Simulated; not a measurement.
# CoBr$_{2}$

```xyz
3
Lattice="3.7280 0.0000 0.0000 -1.8640 3.2285 0.0000 0.0000 0.0000 6.1690" Properties=species:S:1:pos:R:3 pbc="T T T"
Co    0.0000    0.0000    0.0000
Br    0.0000    2.1524    1.5422
Br    1.8640    1.0762    4.6267
```

Atoms are numbered in the order listed.

The cell is COD entry 9016149, as deposited and not checked against the literature; nothing was relaxed. Its inner coordinates are ideal values, not refined ones.

Other magnetic orders may lie lower; this is the state that the run reached.

Levels of theory: DFT, PBE, all-electron LAPW, scalar-relativistic; DFT, PBE, PAW with the program's default frozen-core files, scalar-relativistic; DFT, PBE, all-electron PAW with datasets made for the crystal, scalar-relativistic.

For LAPW: a Γ-centred 10×10×6 k mesh, Fermi–Dirac smearing of 0.08 eV, basis error target 1 meV/atom, spin-polarised from start moments Co1 2 μB. PAW takes a cutoff of 420 eV at this cell. The crystal-made all-electron datasets (AE datasets) take a cutoff of 220 eV at this cell. The runs share mesh, smearing and spin set-up. Values come from LAPW unless marked.

```
Pressure at this cell                                                                                                  : -1.82 GPa
Largest force                                                                                                          : 0.802 eV/Å on Br2
Löwdin charges (with 0.17 e of the cell spilling out of the atomic basis, so their sizes and signs hang on that basis) : Co1 0.93, Br2 -0.38 e
Smallest direct gap on the path                                                                                        : 0.47 eV
Stress xx, yy, zz (compression positive)                                                                               : -1.28, -1.28, -2.90 GPa
Moments in the spheres                                                                                                 : Co1 2.53, Br2 0.19 μB
Moment of the cell                                                                                                     : 3.00 μB
Band gap                                                                                                               : 0.34 eV, indirect from M (0.5, 0, 0) to Γ (so small a gap may close at points that the mesh and path miss)
Volume per atom                                                                                                        : 24.75 Å³
```

Q: Bader charges (from the PAW run): what does the calculation give?

A: Co1 +0.95, Br2 -0.47 e.

Q: Give the computed value. Contact hyperfine fields (crystal-made datasets).

A: Co1 -17.6, Br2 11.9 T, core polarisation included, positive along the moment of the spin-up electrons.

Cost: 3 timed runs behind this (inputs of 3 atoms) took 59 s to 2.7 min of wall time each, on one thread (processor not recorded). The program was a development build.
